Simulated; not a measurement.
Magnetic orders of Mn3GaC

Computed with an electronic-structure code, DFT PBE, scalar-relativistic, plane waves, PAW.

```cif
data_structure
_symmetry_space_group_name_H-M 'P 1'
_symmetry_Int_Tables_number 1
_cell_length_a 3.8960
_cell_length_b 3.8960
_cell_length_c 3.8960
_cell_angle_alpha 90.000
_cell_angle_beta 90.000
_cell_angle_gamma 90.000
_cell_volume 59.14
loop_
_atom_site_label
_atom_site_type_symbol
_atom_site_fract_x
_atom_site_fract_y
_atom_site_fract_z
_atom_site_occupancy
Mn1 Mn 0.00000 0.50000 0.50000 1
Mn2 Mn 0.50000 0.00000 0.50000 1
Mn3 Mn 0.50000 0.50000 0.00000 1
Ga1 Ga 0.00000 0.00000 0.00000 1
C1 C 0.50000 0.50000 0.50000 1
```

```json
{
 "plane-wave cutoff": "420 eV",
 "Γ-centred k-mesh": "10×10×10",
 "occupation rule": "Gaussian smearing, 0.1 eV",
 "list of starting moments (μB, in atom order)": "4 4 4 0 0",
 "check for lower electronic states after the SCF": "off"
}
```

Each order was relaxed in cell and atoms. A propagation vector, in units of the reciprocal vectors, doubles the cell, which takes an equally dense mesh. Site moments are spin moments in atom-centred spheres that scale with the neighbour distance. The states are those that the runs reached from these starts; a lower one can exist.

```tsv
start	ends	energy above lowest (meV/atom)	site moments (μB)	gap on mesh (eV)	volume (Å³/atom)
no spin	non-magnetic	105	none over 0.05	metal	10.79
ferromagnetic	ferromagnetic	3.10	Mn +1.22 (×3), Ga -0.08, C -0.11	metal	11.03
antiferromagnetic, doubled cell, propagation vector (1/2, 1/2, 1/2)	antiferromagnetic	0.00	Mn +1.49 (×3), Mn -1.49 (×3)	metal	11.22
```

Cost: 3 runs of about 7 core-minutes in all, on Intel Xeon (Skylake/Cascade Lake) (shared hosts).